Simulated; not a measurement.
## One structure, 3 elements: Mo3S4, Mo3Se4, Te4Mo3

Plane-wave DFT with scalar-relativistic PAW potentials, cutoff 420 eV, Γ-centred meshes chosen by cell and gap, Gaussian smearing with energies taken to zero width. Every cell was relaxed (cell and atoms) in a run of its own, within the symmetry of its start. Functional: PBE.

All members share space group R-3 and the same sites; only the element on one set of sites changes (S, Se, Te). Members needn't be the stable form of their composition. Energies over the elements, where given, are against the elements' standard states in the same functional (H₂, N₂, O₂ and halogens uncorrected, Hg as a solid). The first member:

Space group R-3:H (No. 148). a = 9.279 Å, b = 9.279 Å, c = 10.995 Å, α = 90.00°, β = 90.00°, γ = 120.00°
```tsv
atom	site	symmetry	x	y	z
Mo	18f	1	0.8236	0.8386	0.3900
S	6c	3.	0.0000	0.0000	0.2223
S	18f	1	0.9723	0.6859	0.4181
```

| compound | V (Å³/atom) | a (Å) | c (Å) | energy over elements (eV/atom) |
| --- | --- | --- | --- | --- |
| Mo3S4 | 19.52 | 9.279 | 10.995 | -0.703 |
| Te4Mo3 | 26.39 | 10.339 | 11.971 | -0.247 |

Task: Predict the member with Se.

Result: V (Å³/atom) 22.10, a (Å) 9.691, c (Å) 11.410, energy over elements (eV/atom) -0.526. Interpolating linearly in period between S and Te would give 22.95 Å³/atom (3.9 % too large), with -0.475 eV/atom over the elements. Over the whole series the volume grows at each step down the group; all are metallic on the mesh; binding against the elements weakens. Less electronegative, larger anions gain less from charge transfer and lattice energy, in line with the weaker binding.

Spin-orbit coupling is left out, which matters for the bands of heavy elements.

Time and hardware: 7 timed runs behind this took 3.3 s to 3.8 min of wall time each (median 25 s), on 1 to 10 threads of various Arm Neoverse and Intel Xeon processors (where recorded). Launch command of the longest: `dft run input.yaml --threads 4 --pin off --max-ram 8192MiB --backend cpu --events-out ev --progress --plain --runs-dir out`. Some hosts were shared, so the times are rough. The program was a development build.
